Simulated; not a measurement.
Strain response of TiPd₂

All numbers below come from an electronic-structure code, DFT PBE, scalar-relativistic, plane waves, PAW. Settings: 420 eV cutoff, 12×10×4 k-mesh, Gaussian smearing of 0.10 eV, no spin polarisation.

Reference structure (relaxed):

```yaml
crystal:
  lattice:
    - [3.07239, 0.00000, 0.00000]
    - [0.00000, 3.48525, 0.00000]
    - [0.00000, 0.00000, 8.69655]
  atoms:
    - { symbol: Ti, position: [0.00000, 0.00000, 0.00000] }
    - { symbol: Ti, position: [0.50000, 0.50000, 0.50000] }
    - { symbol: Pd, position: [0.00000, 0.00000, 0.65786] }
    - { symbol: Pd, position: [0.50000, 0.50000, 0.84214] }
    - { symbol: Pd, position: [0.50000, 0.50000, 0.15786] }
    - { symbol: Pd, position: [0.00000, 0.00000, 0.34214] }
```

Deformation: uniaxial strain along c, with the lengths of a and b and the atoms relaxed and the angles held, all within the symmetry that the strain leaves. Energies are extrapolated to zero smearing. On this cell's mesh the reference holds a stress of up to 0.28 GPa.

Q: Give the structure at -1.5 %.

A:
```yaml
crystal:
  lattice:
    - [3.04956, 0.00000, 0.00000]
    - [0.00000, 3.54686, 0.00000]
    - [0.00000, 0.00000, 8.56610]
  atoms:
    - { symbol: Ti, position: [0.00000, 0.00000, 0.00000] }
    - { symbol: Ti, position: [0.50000, 0.50000, 0.50000] }
    - { symbol: Pd, position: [0.00000, 0.00000, 0.65929] }
    - { symbol: Pd, position: [0.50000, 0.50000, 0.84071] }
    - { symbol: Pd, position: [0.50000, 0.50000, 0.15929] }
    - { symbol: Pd, position: [0.00000, 0.00000, 0.34071] }
```
Space group Immm (71), 0.7 meV/atom over the relaxed crystal.

Wall time of the runs with 6 atoms in the input, where recorded: PBE single point, 18 s; PBE cell relaxation (2 runs), 2.1 to 2.2 min each. They ran on one thread (processor not recorded). This isn't a like-for-like benchmark. The program was a development build.
